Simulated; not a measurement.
Zn2SeS:

```
Se Zn S
1.0
     3.90929    0.00000    0.00000
     0.00000    3.90929    0.00000
     0.00000    0.00000    5.52212
Se Zn S
1 2 1
Cartesian
  0.0000 0.0000 2.7611
  0.0000 1.9546 1.3084
  1.9546 0.0000 4.2137
  1.9546 1.9546 0.0000
```

The cell comes from a database or a generator and needn't be the stable form of this composition.

Base run:

- Program: an electronic-structure code
- Functional: r2SCAN
- Potentials or basis: all-electron LAPW, scalar-relativistic
- Cutoff: 292 eV (chosen from the basis error)
- Basis error allowed: 0.002 eV/atom
- k mesh: 7 × 7 × 5
- Occupations: fermi-dirac, width 0.05 eV
- Spin: no spin polarisation

Its results: band gap on the k mesh 2.18 eV, direct; pressure 0.1 GPa; largest force 0.006 eV/Å.

Task: The run is repeated on the same cell with these changes: functional from r2SCAN to LDA. What comes out?

Result: Band gap on the k mesh 1.37 eV, direct; pressure -3.6 GPa; largest force 0.009 eV/Å.

r2SCAN gives the wider gap, since meta-GGAs in the generalised Kohn-Sham scheme recover part of the derivative discontinuity.

Wall times with 4 atoms in the input: LDA band structure, 44 s; r2SCAN band structure, 49 s. They ran on 2 threads of Arm Neoverse V2. This isn't a like-for-like benchmark. The hosts were shared, so the times are rough. The program was a development build.
